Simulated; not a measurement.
# Structures of Ta$_{3}$Sb: which is lowest?

Plane-wave DFT with scalar-relativistic PAW potentials, cutoff 420 eV, Γ-centred meshes chosen by cell and gap, Gaussian smearing with energies taken to zero width. Every cell was relaxed (cell and atoms) in a run of its own, within the symmetry of its start. Functional: PBE.

Relaxed structures (starts from databases or built by putting these elements on another compound's sites):
A. Pm-3m, 4 atoms in the computed cell, a = 4.214 Å; sites (symmetry × multiplicity) Ta 4/mm.m × 3, Sb m-3m × 1; start: built
B. I4/mmm, 4 atoms in the computed cell, a = 4.111 Å, c = 8.940 Å; sites (symmetry × multiplicity) Ta -4m2 × 4 + 4/mmm × 2, Sb 4/mmm × 2; start: built
C. Fm-3m, 4 atoms in the computed cell, a = 6.706 Å; sites (symmetry × multiplicity) Ta -43m × 8 + m-3m × 4, Sb m-3m × 4; start: built
D. P6_3/mmc, 8 atoms in the computed cell, a = 4.752 Å, c = 8.150 Å; sites (symmetry × multiplicity) Ta -6m2 × 2 + 3m. × 4, Sb -6m2 × 2; start: built
E. Pm-3n, 8 atoms in the computed cell, a = 5.298 Å; sites (symmetry × multiplicity) Ta -4m.2 × 6, Sb m-3. × 2; start: database

Rank them by energy. Could pressure change the order?

| structure | group | E − E(lowest) (meV/atom) | V (Å³/atom) | gap on mesh (eV) |
| --- | --- | --- | --- | --- |
| E | Pm-3n | 0.0 | 18.59 | 0.00 |
| A | Pm-3m | 114 | 18.71 | 0.00 |
| B | I4/mmm | 191 | 18.89 | 0.00 |
| C | Fm-3m | 331 | 18.85 | 0.00 |
| D | P6_3/mmc | 551 | 19.92 | 0.00 |

E is lowest, 114 meV/atom under A. The lowest is also the densest of these, so pressure wouldn't bring one of the others in at first order. Other structures may lie lower than all of these, and vibrations aren't counted.

Spin-orbit coupling is left out, which matters for the bands of heavy elements.

Cost: 5 timed runs behind this (PBE cell relaxation; inputs of 4 to 8 atoms) took 20 s to 2.4 min of wall time each (median 99 s), on one thread of Arm Neoverse V2 or Intel Xeon Platinum 8581C (Emerald Rapids). Launch command: `dft run input.yaml --threads 1 --pin off --max-ram 2560MiB --backend cpu --events-out ev --progress --plain --runs-dir out`. The hosts were shared, so the times are rough. The program was a development build.
